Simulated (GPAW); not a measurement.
HgSe:

```
CELL_PARAMETERS angstrom
0.00000 3.03900 3.03900
3.03900 0.00000 3.03900
3.03900 3.03900 0.00000
ATOMIC_POSITIONS crystal
Hg 0.00000 0.00000 0.00000
Se 0.75000 0.75000 0.75000
```

- Program: GPAW 26.7.0
- Task: relaxation of cell and atoms
- Functional: PBE
- Dispersion: D4
- Potentials or basis: GPAW PAW data sets (gpaw-data 1.2.1)
- Cutoff: 600 eV
- Basis: pw
- k mesh: 8 × 8 × 8
- Occupations: fermi-dirac, width 0.05 eV
- Spin: no spin polarisation

At the start: pressure 2.9 GPa; volume 28.07 Å³/atom.

Where does the relaxation end?

Over 9 steps the energy falls by 13.0 meV/atom and the volume is 29.73 Å³/atom (+5.9 %); space group F-43m (No. 216, to 0.05 Å).

Step by step:
| step | energy change (eV) | largest force (eV/Å) | pressure (GPa) | volume (Å³) |
| --- | --- | --- | --- | --- |
| 1 | 0.0000 | 0.0000 | 2.91 | 56.13 |
| 2 | -0.0072 | 0.0000 | 2.43 | 56.56 |
| 3 | -0.0174 | 0.0000 | 1.61 | 57.37 |
| 4 | -0.0248 | 0.0000 | 0.61 | 58.43 |
| 5 | -0.0257 | 0.0000 | -0.38 | 59.61 |
| 6 | -0.0257 | 0.0000 | -0.37 | 59.60 |
| 7 | -0.0258 | 0.0000 | -0.34 | 59.57 |
| 8 | -0.0259 | 0.0000 | -0.31 | 59.52 |
| 9 | -0.0260 | 0.0000 | -0.26 | 59.46 |

Final structure:
```
CELL_PARAMETERS angstrom
0.00000 3.09796 3.09796
3.09796 0.00000 3.09796
3.09796 3.09796 0.00000
ATOMIC_POSITIONS crystal
Hg 0.00000 0.00000 0.00000
Se 0.75000 0.75000 0.75000
```

Caveat: the real-space grid changes only in steps as the cell moves; pairwise dispersion overbinds metals, which lowers pressure and volume.

Time and hardware: the PBE+D4 cell relaxation behind this (2 atoms in its input) took 4.6 min of wall time on one thread of Arm Neoverse V1. The host was shared with other jobs.
